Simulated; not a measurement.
Crystal: CaMnO3.

```xyz
5
Lattice="3.8017 0.0000 0.0000 0.0000 3.8017 0.0000 0.0000 0.0000 3.8017" Properties=species:S:1:pos:R:3 pbc="T T T"
Mn    0.0000    0.0000    0.0000
Ca    1.9009    1.9009    1.9009
O     0.0000    0.0000    1.9009
O     0.0000    1.9009    0.0000
O     1.9009    0.0000    0.0000
```

Measurements of this composition are mostly on another form, of space group No. 62.

```yaml
Program: an electronic-structure code
Task: single point
Functional: PBE
Potentials_or_basis: built-in PAW
Cutoff: "420 eV (not typed: the program's choice for these potentials)"
k_mesh: 7 × 7 × 7
Occupations: fermi-dirac, width 0.05 eV
Spin: collinear spin, ferromagnetic start
Starting_moments: "[4.0, 0.0, 0.0, 0.0, 0.0] μB"
```

On this cell: pressure -4.6 GPa; largest force zero by symmetry; net moment 3.01 μB per cell; site moments Mn +2.36; Ca +0.01; O +0.08 μB; band gap on the k mesh none (metal or under the smearing width).

The same run follows on a disturbed copy (atoms moved at random, drawn with an rms of 0.05 Å):

```
Mn Ca O
1.0
     3.80172    0.00000    0.00000
     0.00000    3.80172    0.00000
     0.00000    0.00000    3.80172
Mn Ca O
1 1 3
Cartesian
  -0.0265 0.0064 -0.0121
  1.9113 1.8442 1.9150
  -0.0054 0.0009 1.8833
  0.0027 1.8873 -0.0233
  1.9311 0.0350 0.0112
```

**Question.** What changes?

**Answer.** The energy (extrapolated to zero smearing) moves by +2.2 meV/atom; pressure -4.1 GPa; largest force 0.328 eV/Å; net moment 3.01 μB per cell; site moments Mn +2.32; Ca +0.01; O +0.08 μB; band gap on the k mesh none (metal or under the smearing width).

Forces on the atoms (eV/Å):
```
Mn  -0.023 -0.161  0.047
Ca  -0.050  0.053 -0.051
O    0.192 -0.065  0.136
O    0.187  0.263 -0.054
O   -0.306 -0.090 -0.078
```

Stress tensor (GPa, compression positive):
```
-3.64  0.05  0.08
 0.05 -4.30 -0.06
 0.08 -0.06 -4.38
```

Caveats: a cell with one magnetic atom can't hold antiferromagnetic order, which such compounds often take; semilocal functionals often make such compounds metallic where correlation or magnetic order opens a gap, which also shifts bond lengths.

Time and hardware: of two timed runs behind this (PBE single point; inputs of 5 atoms), the shorter took 3.7 s of wall time and the longer 48 s, on 2 threads of Arm Neoverse V1. Launch command: `dft run input.yaml --threads 2 --pin off --max-ram 5120MiB --backend cpu --events-out ev --progress --plain --runs-dir out`. The hosts were shared, and the program was a development build.
